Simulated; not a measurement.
## Axial (c/a) deformation path in Bi₂Te₂S

Level of theory: DFT PBEsol, scalar-relativistic, plane waves, PAW. Cutoff 350 eV, Γ-centred 6×6×6 k-points, Gaussian smearing of 0.05 eV. The mesh is coarse. Spin–orbit coupling is left out, which matters for the heavy elements here. The cutoff lies under the one recommended for these potentials. No spin polarisation. Energies are free energies at this smearing, counted from the undisturbed cell; pressure is positive in compression.

The starting cell (as given, not relaxed at this level; it stands at -2.2 GPa, and it needn't be the usual structure):

```
CELL_PARAMETERS angstrom
2.15841 1.24616 10.05616
-2.15841 1.24616 10.05616
0.00000 -2.49231 10.05616
ATOMIC_POSITIONS crystal
Bi 0.40095 0.40095 0.40095
Bi 0.59364 0.59364 0.59364
Te 0.99537 0.99537 0.99537
Te 0.79302 0.79302 0.79302
S 0.21703 0.21703 0.21703
```

At fixed volume and fractional coordinates, lengths along (0.000, 0.000, 1.000) are scaled against those across it; ρ is that ratio over its starting value.

| ρ | ΔE (meV/atom) | pressure (GPa) | gap on the mesh (eV) |
| --- | --- | --- | --- |
| 0.850 | 54.2 | -2.6 | 0.18 |
| 0.920 | 15.9 | -2.4 | 0.45 |
| 1.000 | 0.0 | -2.2 | 0.77 |
| 1.100 | 23.0 | -2.2 | 0.85 |
| 1.200 | 91.0 | -2.2 | 0.10 |

Cost: 5 runs of about 2.2 core-minutes in all, on Arm Neoverse N1 (shared hosts).